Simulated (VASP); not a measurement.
# TiSi (Cmmm) in VASP: a series of runs, part 2 of 3

VASP 6.6.1.

## Step 4: Single point, PBE

INCAR reads:

```
PREC = Accurate
ENCUT = 450
EDIFF = 1E-7
ISMEAR = 0
SIGMA = 0.02
LREAL = False
LASPH = True
NELM = 80
ALGO = Normal
ISIF = 2
LWAVE = False
LCHARG = False
GGA = PE
NBANDS = 15
```

KPOINTS reads:

```
regular mesh
0
Gamma
  6 6 5
```

POSCAR reads:

```
TiSi
1.0
    1.8161780000     -2.1176240000      0.0000000000
    1.8161780000      2.1176240000      0.0000000000
    0.0000000000      0.0000000000      3.8039340000
Ti Si
1 1
Direct
    0.5000000000      0.5000000000      0.0000000000
    0.0000000000      0.0000000000      0.5000000000
```

Potentials or basis: VASP PAW PBE potentials, release 64 (Ti_sv_GW, Si_GW).

The run is started by

```bash
$ cat potpaw_PBE.64/Ti_sv_GW/POTCAR potpaw_PBE.64/Si_GW/POTCAR > POTCAR
$ mpirun -np 1 vasp_std > vasp.out
```

OUTCAR:

```text
PREC = Accurate
   ENCUT = 450
   EDIFF = 1E-7
   ISMEAR = 0
   LREAL = False
   LASPH = True
   NELM = 80
   ISIF = 2
   GGA = PE

 ion  position               nearest neighbor table
   1  0.500  0.500  0.000-   2 2.63   2 2.63   2 2.63   2 2.63   2 2.85   2 2.85   2 2.85   2 2.85

   2  0.000  0.000  0.500-   1 2.63   1 2.63   1 2.63   1 2.63   1 2.85   1 2.85   1 2.85   1 2.85

  LATTYP: Found a base centered orthorhombic cell.
 ALAT       =     3.6323560000
 B/A-ratio  =     1.1659782246
 C/A-ratio  =     1.0472360088

  Lattice vectors:

 A1 = (   1.8161780000,  -2.1176240000,   0.0000000000)
 A2 = (   1.8161780000,   2.1176240000,   0.0000000000)
 A3 = (   0.0000000000,   0.0000000000,   3.8039340000)

Analysis of symmetry for initial positions (statically):
=====================================================================
 Subroutine PRICEL returns:
 Original cell was already a primitive cell.

 Routine SETGRP: Setting up the symmetry group for a
 base centered orthorhombic supercell.

 Subroutine GETGRP returns: Found  8 space group operations
 (whereof  8 operations were pure point group operations)
 out of a pool of  8 trial point group operations.

The static configuration has the point symmetry D_2h.

Analysis of symmetry for dynamics (positions and initial velocities):
=====================================================================
 Subroutine PRICEL returns:
 Original cell was already a primitive cell.

 Routine SETGRP: Setting up the symmetry group for a
 base centered orthorhombic supercell.

 Subroutine GETGRP returns: Found  8 space group operations
 (whereof  8 operations were pure point group operations)
 out of a pool of  8 trial point group operations.

The dynamic configuration has the point symmetry D_2h.

 Subroutine INISYM returns: Found  8 space group operations
 (whereof  8 operations are pure point group operations),
 and found     1 'primitive' translations

----------------------------------------------------------------------------------------

                                     Primitive cell

  volume of cell :      29.2597

  direct lattice vectors                    reciprocal lattice vectors
     1.816178000 -2.117624000  0.000000000     0.275303412 -0.236113682  0.000000000
     1.816178000  2.117624000  0.000000000     0.275303412  0.236113682  0.000000000
     0.000000000  0.000000000  3.803934000     0.000000000  0.000000000  0.262885739

  length of vectors
     2.789773097  2.789773097  3.803934000     0.362686696  0.362686696  0.262885739

  position of ions in fractional coordinates (direct lattice)
     0.500000000  0.500000000  0.000000000
     0.000000000  0.000000000  0.500000000

  ion indices of the primitive-cell ions
   primitive index   ion index
                 1           1
                 2           2

----------------------------------------------------------------------------------------

 KPOINTS: regular mesh

Automatic generation of k-mesh.
 Grid dimensions read from file:
 generate k-points for:    6    6    5

 Generating k-lattice:

  Cartesian coordinates                     Fractional coordinates (reciprocal lattice)
     0.045883902 -0.039352280  0.000000000     0.166666667  0.000000000  0.000000000
     0.045883902  0.039352280  0.000000000     0.000000000  0.166666667  0.000000000
     0.000000000  0.000000000  0.052577148     0.000000000  0.000000000  0.200000000

  Length of vectors
     0.060447783  0.060447783  0.052577148

  Shift w.r.t. Gamma in fractional coordinates (k-lattice)
     0.000000000  0.000000000  0.000000000

 Subroutine IBZKPT returns following result:
 ===========================================

 Found     39 irreducible k-points:

 Following reciprocal coordinates:
            Coordinates               Weight
  0.000000  0.000000  0.000000      1.000000
  0.166667 -0.000000  0.000000      4.000000
  0.333333 -0.000000  0.000000      4.000000
  0.500000 -0.000000  0.000000      2.000000
  0.166667  0.166667  0.000000      2.000000
  0.333333  0.166667  0.000000      4.000000
[... 16 lines left out ...]
  0.333333  0.333333  0.200000      4.000000
  0.500000  0.333333  0.200000      8.000000
 [... further k-points ...]
   k-points           NKPTS =     39   k-points in BZ     NKDIM =     39   number of bands    NBANDS=     15
   number of dos      NEDOS =    301   number of ions     NIONS =      2
   total plane-waves  NPLWV =  11200
   dimension x,y,z NGX =    20 NGY =   20 NGZ =   28
   dimension x,y,z NGXF=    40 NGYF=   40 NGZF=   56
   ions per type =               1   1
   NGX,Y,Z   is equivalent  to a cutoff of  11.92, 11.92, 12.24 a.u.
   NGXF,Y,Z  is equivalent  to a cutoff of  23.84, 23.84, 24.47 a.u.
 SYSTEM =  unknown system
   PREC   = accura    normal or accurate (medium, high low for compatibility)
   ISTART =      0    job   : 0-new  1-cont  2-samecut
   ICHARG =      2    charge: 1-file 2-atom 10-const
   ISPIN  =      1    spin polarized calculation?
   LNONCOLLINEAR =      F non collinear calculations
   LSORBIT =      F    spin-orbit coupling
   LASPH  =      T    aspherical Exc in radial PAW
   ENCUT  =  450.0 eV  33.07 Ry    5.75 a.u.   4.83  4.83  6.58*2*pi/ulx,y,z
   NELM   =     80;   NELMIN=  2; NELMDL= -5     # of ELM steps
   EDIFF  = 0.1E-06   stopping-criterion for ELM
   LREAL  =      F    real-space projection
   EDIFFG = 0.1E-05   stopping-criterion for IOM
   NSW    =      0    number of steps for IOM
   IBRION =     -1    ionic relax: 0-MD 1-quasi-New 2-CG
   NFREE  =      0    steps in history (QN), initial steepest desc. (CG)
   ISIF   =      2    stress and relaxation
   ISYM   =      2    0-nonsym 1-usesym 2-fastsym
   POTIM  = 0.5000    time-step for ionic-motion
   TEBEG  =    0.0;   TEEND  =   0.0 temperature during run
   PSTRESS=    0.0 pullay stress
   NELECT =      16.0000    total number of electrons
   NUPDOWN=      -1.0000    fix difference up-down
   EMIN   =  10.00;   EMAX   =-10.00  energy-range for DOS
   EFERMI =   0.00;   METHOD = LEGACY
   ISMEAR =     0;   SIGMA  =   0.02  broadening in eV -4-tet -1-fermi 0-gaus
   EFERMI_NEDOS =   21; number of points for ismear=-14 and -15
   IALGO  =     38    algorithm
   IMIX   =      4    mixing-type and parameters
     AMIX     =   0.40;   BMIX     =  1.00
     AMIX_MAG =   1.60;   BMIX_MAG =  1.00
  volume/ion in A,a.u.               =      14.63        98.73
  Fermi-wavevector in a.u.,A,eV,Ry     =   1.338725  2.529824 24.384157  1.792185
  Thomas-Fermi vector in A             =   2.467173
   LORBIT       =      0    0 simple, 1 ext, 2 COOP (PROOUT), +10 PAW based schemes
   GGA     = PE    functional components
   LHFCALC =     F    Hartree Fock is set to
   AEXX    =    0.0000 exact exchange contribution
   IVDW    =     0    specifies the selected vdW correction
   LEPSILON=     F    determine dielectric tensor
   LRPA    =     F    only Hartree local field effects (RPA)
 non-spin polarized calculation
 Gauss-broadening in eV      SIGMA  =   0.02
  energy-cutoff  :      450.00
  volume of cell :       29.26
 maximum number of plane-waves:       647
   NGX =  9   NGY =  9   NGZ = 13

 number of electron      15.9999998 magnetization

 Free energy of the ion-electron system (eV)
  ---------------------------------------------------
  ext. energy  EPLUGINS =         0.00000000
  ---------------------------------------------------
  free energy    TOTEN  =       -16.52267719 eV

  energy without entropy =      -16.52231497  energy(sigma->0) =      -16.52249608

 E-fermi :   9.7521     XC(G=0): -11.7307

 val. band max:        9.7476901435   @ k =   0.5000   0.3333   0.0000
 cond. band min:       9.8489064306   @ k =  -0.1667   0.1667   0.4000
 fundamental gap:      0.1012162871
 Fermi energy:         9.7521163534

 k-point     1 :       0.0000    0.0000    0.0000
  band No.  band energies     occupation
      1     -46.7960      2.00000
      2     -23.2123      2.00000
      3     -22.7959      2.00000
      4     -22.6969      2.00000
      5      -1.8939      2.00000
      6       7.4669      2.00000
      7       8.1592      2.00000
      8       8.7415      2.00000
      9      11.5400      0.00000
     10      12.2183      0.00000
     11      12.7950      0.00000
     12      14.9963      0.00000
     13      15.7900      0.00000
     14      16.2135      0.00000
[... 401 lines left out ...]
      2     -23.2367      2.00000
      3     -23.1046      2.00000
      4     -23.0840      2.00000
      5       3.4052      2.00000
      6       5.6795      2.00000
      7       6.9823      2.00000
      8       9.2655      2.00000
      9       9.8768      0.00000
     10      11.0737      0.00000
     11      11.8803      0.00000
     12      13.5510      0.00000
     13      15.4232      0.00000
     14      16.3158      0.00000
     15      17.6473      0.00000

 [... further k-points ...]
[... 5 lines left out ...]
  --------------------------------------------------------------------------------------
  -------------------------------------------------------------------------------------
  Total       -0.0257339      0.2071952     -0.1863284     -0.0000000      0.0000000      0.0000000
  in kB       -1.4091127     11.3454049    -10.2027983     -0.0000000      0.0000000      0.0000000
  external PRESSURE =      -0.0888354 kB  Pullay stress =       0.0000000 kB

 VOLUME and BASIS-vectors are now :
 -----------------------------------------------------------------------------
  energy-cutoff  :      450.00
  volume of cell :       29.26
      direct lattice vectors                 reciprocal lattice vectors
     1.816178000 -2.117624000  0.000000000     0.275303412 -0.236113682  0.000000000
     1.816178000  2.117624000  0.000000000     0.275303412  0.236113682  0.000000000
     0.000000000  0.000000000  3.803934000     0.000000000  0.000000000  0.262885739

 POSITION                                       TOTAL-FORCE (eV/Angst)
 -----------------------------------------------------------------------------------
      1.81618      0.00000      0.00000        -0.000000     -0.000000      0.000000
      0.00000      0.00000      1.90197         0.000000      0.000000      0.000000
 -----------------------------------------------------------------------------------
    total drift:                                0.000000      0.000000     -0.000000

  FREE ENERGIE OF THE ION-ELECTRON SYSTEM (eV)
  ---------------------------------------------------
  free  energy   TOTEN  =       -16.5226771870 eV

  energy  without entropy=      -16.5223149653  energy(sigma->0) =      -16.52249608
```

It took 12 s on 1 thread of Intel Xeon Platinum 8488C (Sapphire Rapids), shared host; peak memory 0.15 GiB.

Results:

```yaml
Free_energy: -16.5227 eV
Pressure: 0.0 GPa
Band_gap_on_the_k_mesh: none (metal or under the smearing width)
```

Caveat: the k mesh is coarse (spacing up to 0.38 Å⁻¹), so the values aren't converged; the cutoff is under 1.25 times the usual one of these potentials, so pressure, stress and relaxed cells hold a basis-set (Pulay) error.

[end of part 2 of 3]
